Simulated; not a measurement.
**Tl2WO4: ¹⁷O NMR of the central transition**

Cell: a Materials Project structure (computed, not necessarily an observed phase).

Space group P-3m1 (No. 164); a = 6.2254, c = 8.3386 Å, γ = 120.00°.

```
site  Wyckoff  site symmetry       x       y       z
 Tl1       2d            3m.  0.3333  0.6667  0.8207
 Tl3       1b           -3m.  0.0000  0.0000  0.5000
 Tl4       1a           -3m.  0.0000  0.0000  0.0000
   W       2d            3m.  0.3333  0.6667  0.3170
  O7       6i            .m.  0.8223  0.1777  0.7575
 O13       2d            3m.  0.6667  0.3333  0.4676
```

One atom of each set is listed.

Level of theory: DFT, PBE, plane waves and PAW, scalar-relativistic, 420 eV cutoff, Γ-centred 4×4×3 k-points, Fermi–Dirac smearing 0.02 eV.

¹⁷O has I = 5/2 and Q = -25.58 mb (Pyykkö 2018); at 28.2 T its Larmor frequency is ν₀ = 162.8 MHz. Only the quadrupole interaction is simulated: positions count from each site's isotropic chemical shift, and J coupling is left out, as are shift anisotropy and dipolar coupling, which fast spinning averages.

Question: Give C_Q, η, the quadrupolar product P_Q = |C_Q|(1 + η²/3)^½, the second-order isotropic shift and the breadth of the pattern (fast magic-angle spinning) for each O site.

Answer: 

```csv
site,first shell,C_Q (MHz),η,P_Q (MHz),δ_QIS (ppm),breadth (kHz)
O7,1 W at 1.79 Å; also 4 Tl at 2.79–3.16 Å,-0.420,0.85,0.468,-0.0496,0.0182
O13,1 W at 1.80 Å; also 1 Tl at 2.40 Å,-1.77,0.00,1.77,-0.705,0.246
```

δ_QIS = −(ν_Q²/30ν₀²)[I(I+1) − 3/4](1 + η²/3) × 10⁶ ppm with ν_Q = 3|C_Q|/[2I(2I−1)]; it falls as 1/B₀² in ppm, and the breadth as 1/B₀ in kHz.

An axis of threefold or higher order runs through O13, so V_zz lies along it and η is zero.

Without spin–orbit coupling the gradients at and beside W can be off by some per cent, at some sites by more.

Timing: the run behind this (14 atoms in its input) took 11 s of wall time on one thread of AMD EPYC 9R14 (Zen 4). The command was `dft run input.yaml --threads 1 --pin off --max-ram 2560MiB --backend cpu --events-out ev --progress --plain --runs-dir out`. The host was shared with other jobs. The program was a development build.
